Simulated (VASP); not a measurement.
Input of a VASP 6.6.1 run:

Contents of INCAR:

```
SYSTEM = TiSi
PREC = Accurate
ENCUT = 520
EDIFF = 1E-6
ISMEAR = 0
SIGMA = 0.02
LREAL = .False.
LASPH = .True.
NELM = 100
ALGO = Fast
ISIF = 2
LWAVE = .False.
LCHARG = .False.
GGA = PE
NBANDS = 15
```

File KPOINTS:

```
regular mesh
0
Gamma
  15 15 11
  0 0 0
```

The input POSCAR:

```
TiSi
1.0
    1.8517983766     -2.1591565835      0.0000000000
    1.8517983766      2.1591565835      0.0000000000
    0.0000000000      0.0000000000      3.8785398820
Ti Si
1 1
Direct
    0.5000000000      0.5000000000      0.0000000000
    0.0000000000      0.0000000000      0.5000000000
```

Potentials or basis: VASP PAW PBE potentials, release 64 (Ti_sv, Si).

Run with:

```sh
$ cat potpaw_PBE.64/Ti_sv/POTCAR potpaw_PBE.64/Si/POTCAR > POTCAR
$ mpirun -np 1 vasp_std > vasp.out
```

Q: What does it give for the pressure?

A: -7.1 GPa.

Q: Predict the band gap on the k mesh.

A: None (metal or under the smearing width).

Stress tensor (GPa, compression positive):
```
-7.27  0.00  0.00
 0.00 -6.05  0.00
 0.00  0.00 -7.86
```

The PBE single point behind this (2 atoms in its input) took 2.4 min of wall time on one MPI rank of Intel Xeon Platinum 8488C (Sapphire Rapids). The host was shared with other jobs, which can slow a run.
